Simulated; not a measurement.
**SrZrS3: relaxing cell and atoms**

Aim: for SrZrS3, one run (relaxing cell and atoms).

Computed with an electronic-structure code (DFT PBE, scalar-relativistic, plane waves, PAW, unless a step's input says otherwise).

## 1. Starting point

Symmetry: Pnma, No. 62, orthorhombic system. Conventional cell: a = 7.159 Å, b = 9.805 Å, c = 6.762 Å, α = 90.00°, β = 90.00°, γ = 90.00°. Around Sr (site symmetry m) lie 8 S at 2.97 to 3.40 Å. Zr (site symmetry -1) is surrounded by 6 S at 2.54 to 2.58 Å. S (site symmetry m) has 2 Zr at 2.54 Å and 2 Sr at 2.97 to 2.98 Å as nearest neighbours. S (site symmetry 1) has 2 Zr at 2.56 to 2.58 Å and 3 Sr at 3.01 to 3.40 Å as nearest neighbours.

Coordinates:

```cif
data_structure
_symmetry_space_group_name_H-M 'P 1'
_symmetry_Int_Tables_number 1
_cell_length_a 7.1588
_cell_length_b 9.8048
_cell_length_c 6.7619
_cell_angle_alpha 90.000
_cell_angle_beta 90.000
_cell_angle_gamma 90.000
_cell_volume 474.62
loop_
_atom_site_label
_atom_site_type_symbol
_atom_site_fract_x
_atom_site_fract_y
_atom_site_fract_z
_atom_site_occupancy
Sr1 Sr 0.07998 0.25000 0.47501 1
Sr2 Sr 0.42002 0.75000 0.97501 1
Sr3 Sr 0.57998 0.25000 0.02499 1
Sr4 Sr 0.92002 0.75000 0.52499 1
Zr1 Zr 0.00000 0.00000 0.00000 1
Zr2 Zr 0.50000 0.00000 0.50000 1
Zr3 Zr 0.50000 0.50000 0.50000 1
Zr4 Zr 0.00000 0.50000 0.00000 1
S1 S 0.51980 0.75000 0.40193 1
S2 S 0.98020 0.25000 0.90193 1
S3 S 0.01980 0.75000 0.09807 1
S4 S 0.48020 0.25000 0.59807 1
S5 S 0.30308 0.05030 0.19227 1
S6 S 0.19692 0.94970 0.69227 1
S7 S 0.80308 0.44970 0.30773 1
S8 S 0.69692 0.55030 0.80773 1
S9 S 0.30308 0.44970 0.19227 1
S10 S 0.19692 0.55030 0.69227 1
S11 S 0.80308 0.05030 0.30773 1
S12 S 0.69692 0.94970 0.80773 1
```

The structure rests on an entry of the Materials Project (structure only); cell or positions may have been set otherwise for this series.

## 2. Relaxing cell and atoms: SrZrS3, no spin

File input.yaml:

```yaml
crystal:
  lattice:
    - [7.15875562, 0.0, 0.0]
    - [0.0, 9.80481376, 0.0]
    - [0.0, 0.0, 6.76185335]
  atoms:
    - { symbol: Sr, position: [0.07998198, 0.25, 0.47501398] }
    - { symbol: Sr, position: [0.42001802, 0.75, 0.97501398] }
    - { symbol: Sr, position: [0.57998198, 0.25, 0.02498602] }
    - { symbol: Sr, position: [0.92001802, 0.75, 0.52498602] }
    - { symbol: Zr, position: [0.0, 0.0, 0.0] }
    - { symbol: Zr, position: [0.5, 0.0, 0.5] }
    - { symbol: Zr, position: [0.5, 0.5, 0.5] }
    - { symbol: Zr, position: [0.0, 0.5, 0.0] }
    - { symbol: S, position: [0.51979829, 0.75, 0.40192965] }
    - { symbol: S, position: [0.98020171, 0.25, 0.90192965] }
    - { symbol: S, position: [0.01979829, 0.75, 0.09807035] }
    - { symbol: S, position: [0.48020171, 0.25, 0.59807035] }
    - { symbol: S, position: [0.30307828, 0.05029966, 0.19226778] }
    - { symbol: S, position: [0.19692172, 0.94970034, 0.69226778] }
    - { symbol: S, position: [0.80307828, 0.44970034, 0.30773222] }
    - { symbol: S, position: [0.69692172, 0.55029966, 0.80773222] }
    - { symbol: S, position: [0.30307828, 0.44970034, 0.19226778] }
    - { symbol: S, position: [0.19692172, 0.55029966, 0.69226778] }
    - { symbol: S, position: [0.80307828, 0.05029966, 0.30773222] }
    - { symbol: S, position: [0.69692172, 0.94970034, 0.80773222] }
scf:
  occupations: { method: fixed }
output:
  forces: true
  stress: true
  eigenvalues: true
  write_density: true
  write_potential: true
  elf: true
  volumetric_format: npy
kpoints:
  mp_grid: { grid: [4, 4, 4] }
hamiltonian:
  xc: pbe
relax:
  f_tol: 0.005
  max_steps: 60
  cell: { stress_tol: 0.03 }
```

Launch:

```
$ dft run input.yaml --threads 8 --pin off --max-ram 16384MiB --backend cpu --events-out ev --progress --plain --runs-dir out
```

Output:

```text
Warning: RAYON_NUM_THREADS=8 ignored (pool sized by the plan → 8); use --threads N
Engine: dft, aarch64-unknown-linux-gnu
Pseudopotentials: kind: paw
Pseudopotential: Sr, paw, valence charge 10, recommended cutoff 420 eV (normal), Sr.paw
Pseudopotential: Zr, paw, valence charge 12, recommended cutoff 420 eV (normal), Zr.paw
Pseudopotential: S, paw, valence charge 6, recommended cutoff 420 eV (normal), S.paw
Functional definition: PBE
  parameter kappa = 0.804
  parameter beta = 0.06672455060314922
  exchange = pbe_x(kappa = kappa, mu = beta*pi^2/3)
  correlation = pbe_c(beta = beta)
Crystal: 20 atoms, lattice volume = 474.616 Å³
Basis set: ecut = 420 eV, 9273 PW (Γ), exchange–correlation on 96×144×96 points (8 copies of the dense FFT grid, shifted against one another)
Bands: 100, of which v1, the nominal top of the filled ones, is band 80 counted from 1 (79 counted from 0)
Symmetry: 8 space group operations
Space group: Pnma (ITA 62), of the structure as read, at distance tolerance 7.8e-5 Å
k-points: 27 of 64
Non-local potential: Sr, projectors of the file, l = 0: 3, l = 1: 2, l = 2: 2
Non-local potential: Zr, projectors of the file, l = 0: 3, l = 1: 2, l = 2: 2, l = 3: 2
Non-local potential: S, projectors of the file, l = 0: 2, l = 1: 2, l = 2: 2
PAW form: soft (Blöchl's): semilocal exchange-correlation on the pseudo side does not see the compensation charge
PAW one-centre angular grid: Sr, 110 points (default); XC on 64 Gauss nodes
PAW one-centre angular grid: Zr, 590 points (default); XC on 64 Gauss nodes
PAW one-centre angular grid: S, 110 points (default); XC on 64 Gauss nodes
Initial density: superposition of atomic densities (neutral atoms: chi_scale 0, normalization atom), corrected by the library's trained network
Initial wavefunctions: pseudopotential atomic-orbital guess
Functional: x = pbe(κ = 0.804, μ = 0.2195149727645171), c = pbe(β = 0.06672455060314922)
SCF iter   1: F=—  HF=-41773.299201 eV  |F-HF|=—  |Δ(HF+E_count)|=         —  Δρ=1.57e-3  dr2=2.00e-2  ethr=1.77e-3  ⟨swp⟩=5.1  Hψ=10551  notcnv=0  defer=430
preconditioner: auto → Resta (q_TF=auto, 2.276 Å⁻¹)  ε∞=4.5  [insulator: Δε(μ)=1.183 eV  Ē_g=9.973 eV  n_scr=98 (ndim 8)  ℏωp=18.7 eV  f_vac=0.003  ε∞_Penn≈4.5]
SCF iter   2: F=—  HF=-41773.297196 eV  |F-HF|=—  |Δ(HF+E_count)|=   2.01e-3  Δρ=6.77e-4  dr2=1.32e-3  ethr=1.25e-5  ⟨swp⟩=3.0  Hψ=5318  notcnv=0  defer=480
SCF iter   3: F=—  HF=-41773.298060 eV  |F-HF|=—  |Δ(HF+E_count)|=   8.64e-4  Δρ=3.53e-4  dr2=4.09e-4  ethr=8.23e-7  ⟨swp⟩=2.7  Hψ=4204  notcnv=0  defer=480
SCF iter   4: F=—  HF=-41773.298560 eV  |F-HF|=—  |Δ(HF+E_count)|=   4.99e-4  Δρ=4.14e-5  dr2=7.75e-6  ethr=2.56e-7  ⟨swp⟩=2.0  Hψ=3884  notcnv=0  defer=429
SCF iter   5: F=—  HF=-41773.298788 eV  |F-HF|=—  |Δ(HF+E_count)|=   2.29e-4  Δρ=1.16e-5  dr2=8.02e-7  ethr=4.84e-9  ⟨swp⟩=2.0  Hψ=3908  notcnv=0  defer=406
SCF iter   6: F=-41773.298789 eV  HF=-41773.298789 eV  |F-HF|=1.26e-8  |Δ(HF+E_count)|=   5.89e-7  Δρ=3.32e-6  dr2=7.16e-8  ethr=6.25e-11  ⟨swp⟩=22.8  Hψ=28158  notcnv=0
SCF 1 converged in 6 iterations: F = -41773.298789 eV  dr2 = 7.16e-8
relax step   1: F+E_penalty+E_count = -41773.29878883 eV  Δ(F+E_penalty+E_count) = +0.000e0 eV  max|allowed force component| = 6.897e-3 eV/Å  Δτ_max = 0.0000 Å  P = +0.408 GPa  Ω = 474.616 Å³  (6 SCF iters, dr2 threshold 1.00e-7 eV, accepted)
[... 13 lines left out ...]
relax step   2: F+E_penalty+E_count = -41773.30031647 eV  Δ(F+E_penalty+E_count) = -1.528e-3 eV  max|allowed force component| = 6.996e-3 eV/Å  Δτ_max = 0.0077 Å  P = -0.310 GPa  Ω = 479.459 Å³  energy of the carried Pulay correction = -3.184e-4 eV  (6 SCF iters, dr2 threshold 4.42e-7 eV, accepted)
[... 10 lines left out ...]
relax step   3: F+E_penalty+E_count = -41773.30240560 eV  Δ(F+E_penalty+E_count) = -2.089e-3 eV  max|allowed force component| = 2.507e-3 eV/Å  Δτ_max = 0.0031 Å  P = -0.008 GPa  Ω = 477.490 Å³  energy of the carried Pulay correction = -1.893e-4 eV  (5 SCF iters, dr2 threshold 2.68e-7 eV, accepted)
[... 10 lines left out ...]
relax step   4: F+E_penalty+E_count = -41773.30258358 eV  Δ(F+E_penalty+E_count) = -1.780e-4 eV  max|allowed force component| = 2.571e-3 eV/Å  Δτ_max = 0.0000 Å  P = -0.008 GPa  Ω = 477.490 Å³  stress off target by 1.65e-2 GPa  SCF on the basis re-selected at this cell (its energy is not comparable with the rows above)  (5 SCF iters)
basis re-selected at this cell: Δ(F+E_penalty+E_count) = -1.780e-4 eV, ΔP = +0.000 GPa vs the last step (what re-selecting the basis moved, of the pressure what is left beyond the Pulay correction that the steps carried, after the strain that the cell walked since its last selection, with what the two solves' SCF thresholds leave and, on support functions, any second-order correction that the steps lacked; it is no measure of the basis error at this ecutwfc). This SCF's stress stands 1.65e-2 GPa from its target on what of the cell is left free (relax.cell.stress_tol is 3.00e-2 GPa) and its largest allowed force component is 2.57e-3 eV/Å (relax.f_tol is 5.00e-3 eV/Å): within both
SCF converged after 5 iterations
Free energy (F): -41773.302584 eV
Harris-Foulkes:  -41773.302584 eV  (|F-HF|=2.18e-11)
Internal energy: -41773.302584 eV  (E = F + TS)
E sigma→0 (E₀):  -41773.302584 eV
Fermi energy:    6.925219 eV
--- Per-component energies (eV) ---
  E_band       = -990.522164
  E_kinetic    = 3597.214197
  E_local      = -7459.303747  (includes V_loc(G=0)·N_el)
  E_nonlocal   = 1456.813449
  E_hartree    = 2213.156181
  E_xc         = -2514.582699
  E_vxc        = -2472.916583  (∫ρ·V_xc dr)
  E_paw        = -29794.833393  (= ΣΔE_a)
  E_vpaw       = -538.641707  (= ΣTr[D̂ρ^β])
  E_aug_tail   = 0.000111  (compensation charges beyond the density's cutoff)
  E_ewald      = -9271.766682
  E_smearing   = -0.000000  (= −TS)
  E_closure    = 0.000000  (closes the sum)
  Σ components = -41773.302584   (vs F -41773.302584, Δ=0.00e0)
--- Forces (eV/Å), atoms counted from 1 ---
  atom   1  Sr    -0.00257145     0.00000000     0.00037839
  atom   2  Sr     0.00257145     0.00000000     0.00037839
  atom   3  Sr    -0.00257145     0.00000000    -0.00037839
  atom   4  Sr     0.00257145    -0.00000000    -0.00037839
  atom   5  Zr     0.00000000    -0.00000000     0.00000000
  atom   6  Zr     0.00000000     0.00000000     0.00000000
  atom   7  Zr    -0.00000000     0.00000000    -0.00000000
  atom   8  Zr     0.00000000     0.00000000     0.00000000
  atom   9  S     -0.00157436    -0.00000000     0.00218700
  atom  10  S      0.00157436     0.00000000     0.00218700
  atom  11  S     -0.00157436    -0.00000000    -0.00218700
  atom  12  S      0.00157436     0.00000000    -0.00218700
  atom  13  S     -0.00053402     0.00063534     0.00121930
  atom  14  S      0.00053402    -0.00063534     0.00121930
  atom  15  S     -0.00053402    -0.00063534    -0.00121930
  atom  16  S      0.00053402     0.00063534    -0.00121930
  atom  17  S     -0.00053402    -0.00063534     0.00121930
  atom  18  S      0.00053402     0.00063534     0.00121930
  atom  19  S     -0.00053402     0.00063534    -0.00121930
  atom  20  S      0.00053402    -0.00063534    -0.00121930
  max |Σ_I F_I| component: 1.08e-18 eV/Å
--- Stress (GPa, compression-positive) ---
       -0.006621      -0.000000      -0.000000
       -0.000000       0.000609      -0.000000
       -0.000000      -0.000000      -0.016533
  P = ⅓ Tr σ = -0.0075 GPa (-0.075 kbar)
--- Band table (eV; the first three rows and the last of 27) ---
  k-point 0: bands = ["-41.9981", "-41.9978", "-41.9976", "-41.9974", "-26.9187", "-26.9181", "-26.9165", "-26.9160", "-20.0375", "-20.0365", "-20.0340", "-20.0338", "-20.0224", "-20.0221", "-20.0153", "-20.0150", "-20.0106", "-20.0086", "-19.9945", "-19.9938", "-9.0407", "-9.0351", "-9.0344", "-9.0335", "-9.0200", "-8.9824", "-8.9682", "-8.9648", "-8.9604", "-8.9527", "-8.9525", "-8.9484", "-5.1726", "-4.6105", "-4.4596", "-4.1918", "-4.1753", "-4.1678", "-4.1468", "-4.0437", "-4.0008", "-3.9339", "-3.9260", "-3.9094", "2.7739", "3.0460", "3.2473", "3.2849", "3.6545", "3.7334", "3.7939", "3.8177", "3.8241", "3.8326", "4.1779", "4.4166", "4.5169", "4.6756", "4.7604", "4.9078", "4.9563", "5.0079", "5.0449", "5.0970", "5.0995", "5.3874", "5.6154", "5.6438", "5.8662", "6.0307", "6.1078", "6.1959", "6.2748", "6.3551", "6.3638", "6.4946", "6.6919", "6.8726", "6.8863", "6.9252", "8.1500", "8.1708", "8.2796", "8.4097", "9.1569", "9.2108", "9.5556", "9.6193", "9.8526", "9.9809", "10.1855", "10.4562", "11.2019", "11.2373", "11.2427", "11.4078", "11.6818", "11.8566", "11.9665", "12.0059"]
[... 3 lines left out ...]
--- Relaxed structure (3 steps of the walk, 3 accepted, 1 SCFs on fresh bases) ---
  F+E_penalty+E_count = -41773.30258358 eV   max|allowed force component| = 2.571e-3 eV/Å   (the final SCF, on the basis selected at the relaxed cell)
  cell:  # Å, volume = 477.4896 Å³
    - [7.1661053537800194, -1.767517862849316e-33, 0.0]
    - [-2.4208374168122203e-33, 9.823489016077326, 2.7302366463719448e-18]
    - [0.0, 1.882897550678505e-18, 6.782893295921394]
  atoms:
    - { symbol: Sr, position: [0.07931657450007998, 0.25, 0.4754123959461201] }
    - { symbol: Sr, position: [0.42068342549991994, 0.75, 0.97541239594612] }
    - { symbol: Sr, position: [0.5793165745000801, 0.25, 0.02458760405387976] }
    - { symbol: Sr, position: [0.9206834254999198, 0.75, 0.5245876040538797] }
    - { symbol: Zr, position: [-9.844328393425152e-21, 3.3173567566636527e-21, -2.5654556320373418e-20] }
    - { symbol: Zr, position: [0.49999999999999994, 3.317356756663731e-21, 0.4999999999999999] }
    - { symbol: Zr, position: [0.49999999999999994, 0.5, 0.4999999999999999] }
    - { symbol: Zr, position: [-9.844328393425167e-21, 0.5, -2.5654556320373475e-20] }
    - { symbol: S, position: [0.5197201322080098, 0.75, 0.4026213953775495] }
    - { symbol: S, position: [0.98027986779199, 0.25, 0.9026213953775494] }
    - { symbol: S, position: [0.01972013220800993, 0.75, 0.09737860462245038] }
    - { symbol: S, position: [0.48027986779199, 0.25, 0.5973786046224502] }
    - { symbol: S, position: [0.3027254845157576, 0.050090756830763854, 0.19304362836586614] }
    - { symbol: S, position: [0.19727451548424232, 0.9499092431692362, 0.6930436283658661] }
    - { symbol: S, position: [0.8027254845157576, 0.4499092431692362, 0.30695637163413375] }
    - { symbol: S, position: [0.6972745154842421, 0.5500907568307638, 0.8069563716341337] }
    - { symbol: S, position: [0.3027254845157576, 0.4499092431692362, 0.19304362836586614] }
    - { symbol: S, position: [0.19727451548424232, 0.5500907568307638, 0.6930436283658661] }
    - { symbol: S, position: [0.8027254845157576, 0.050090756830763854, 0.30695637163413375] }
    - { symbol: S, position: [0.6972745154842421, 0.9499092431692362, 0.8069563716341337] }
```

Run time: 77 s. Hardware: 8 threads of Arm Neoverse V1, shared host; peak memory 2.9 GiB.

Relaxation path:

| step | E - E(step 1) (eV/cell) | largest force component (eV/Å) | pressure (GPa) | volume (Å³) |
| --- | --- | --- | --- | --- |
| 1 | 0.0000 | 0.0069 | 0.41 | 474.62 |
| 2 | -0.0015 | 0.0070 | -0.31 | 479.46 |
| 3 | -0.0036 | 0.0025 | -0.01 | 477.49 |
| 4 | -0.0038 | 0.0026 | -0.01 | 477.49 |

Step 1 is the start. Step 4 repeats the geometry before it on a plane-wave basis chosen anew for that cell, so its energy need not be comparable with the rows above.

|  | before | after | change |
| --- | --- | --- | --- |
| a (Å) | 7.159 | 7.166 | +0.1 % |
| b (Å) | 9.805 | 9.823 | +0.2 % |
| c (Å) | 6.762 | 6.783 | +0.3 % |
| volume (Å³/atom) | 23.73 | 23.87 | +0.6 % |
| shortest distance (Å) | 2.543 | 2.547 | +0.1 % |
| space group (0.01 Å) | Pnma | Pnma | same |

The run keeps the 8 symmetry operations of the start, so it could not have lowered the symmetry.

Density in a lattice plane of the grid's cell (edges 7.17 and 6.78 Å, at 0.250 of the third edge), which holds Sr and S.

Ten even steps from ' ' (0.02 e/Å³) to '@' (2.58 e/Å³):
```
::==--..              ..++%%@@%%==..    ..--==::
..----..                ..::--::..      ..--==..
====::..                                ..::====
--::..                ....                ..::::
..                ..::::--::..                ..
                ..::========::..                
..::--::..      ..--==....----..                
++%%@@%%==..    ..--==::::==--..              ..
@@@@**@@%%--      ..--------..                --
%%@@##@@##::        ........                  --
==##@@##--..                                  ..
..::::::..                                      
                                                
                                                
                        ..::::::..              
                      ..==##@@##--..            
....                  --%%@@##@@##::        ....
----..                --@@@@**@@%%--      ..----
```
Columns run along the first of these edges and rows up along the second, over one cell in 24 and 18 even steps from the bottom left corner. Atoms in the plane (fractional): Sr at (0.08, 0.48), Sr at (0.58, 0.02), S at (0.98, 0.90), S at (0.48, 0.60).

ELF in the same plane.

Ten even steps from '0' (0.01) to '9' (0.88):
```
279972000027998995049972
069973000002578751169960
799962001221111100169997
999730014788764200047999
764200047999999730014788
111100169997799962001221
578751069960069973000002
998995049972279972000027
940597127999999841000059
951697103788987410000039
999995000245653100000016
588751000001110000000001
012100000000000000000000
000000000000012100000000
110000000001588751000001
653100000016999995000245
987410000039951697103788
999841000059940597127999
```
Columns run along the first of these edges and rows up along the second, over one cell in 24 and 18 even steps from the bottom left corner. Atoms in the plane (fractional): Sr at (0.08, 0.48), Sr at (0.58, 0.02), S at (0.98, 0.90), S at (0.48, 0.60).

Both are smooth fields of the valence electrons: close to the nuclei they are not physical.

The highest ELF values outside the cores: 0.90 in the shell around S, 0.8 Å from S.

## 3. Summary of results

| step | volume (Å³/atom) | pressure (GPa) | energy (eV) | gap on the mesh (eV) | time |
| --- | --- | --- | --- | --- | --- |
| 2 | 23.87 | 0.0 | -41773.303 | 1.22 | 77 s |

| quantity | value |
| --- | --- |
| relaxed cell, step 2 | a = 7.166 Å, b = 9.823 Å, c = 6.783 Å, α = 90.00°, β = 90.00°, γ = 90.00° |

**Reading.** The values hold for the settings typed; their convergence was not tested in this session.

The gaps are Kohn-Sham values of a semilocal functional, not quasiparticle or optical gaps. Such gaps usually fall short of the measured ones.
